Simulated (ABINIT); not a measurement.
A run of ABINIT 10.8.3 (patched build):

run.abi

```
# Pseudopotentials
pp_dirpath "./"
pseudos "Si.GGA_PBE-JTH.xml"

# Structure
acell 4.952108218 4.9521082181 4.6607343234
rprim
     1.0000000000     0.0000000000     0.0000000000
    -0.5000000000     0.8660254038     0.0000000000
     0.0000000000     0.0000000000     1.0000000000
ntypat 1
znucl 14
natom 1
typat 1
xcart
     0.0000000000     0.0000000000     0.0000000000
chkprim 0
chksymtnons 0
tolsym 1.0e-6

# Plane-wave basis
ecut 15.0
pawecutdg 30.0
pawxcdev 0

# k points
kptopt 1
ngkpt 12 12 11
nshiftk 1
shiftk 0.0 0.0 0.0

# Exchange and correlation
ixc -116133

# Bands and occupations
nband 6
occopt 3
tsmear 0.00183747

# SCF cycle
nstep 100
tolvrs 1.0e-9

# Output
iomode 3
prtwf 0
prtden 0
prteig 0
prtebands 0
enunit 1

# Relaxation
ionmov 2
ntime 60
tolmxf 5.0e-5
optcell 2
dilatmx 1.08
ecutsm 0.5
```

Potentials or basis: JTH PAW PBE v2.0.

Run with:

```console
$ abinit run.abi > log 2>&1
```

Hardware: 1 thread of Arm Neoverse V2 (shared host).

Estimate the wall time of this run.

Wall time 22 s on 1 thread of Arm Neoverse V2 (shared host), peak memory 0.08 GiB. Counts: scf iterations 34, mpi ranks 1, k points 114, bands 6, plane waves 357, ion steps 6.
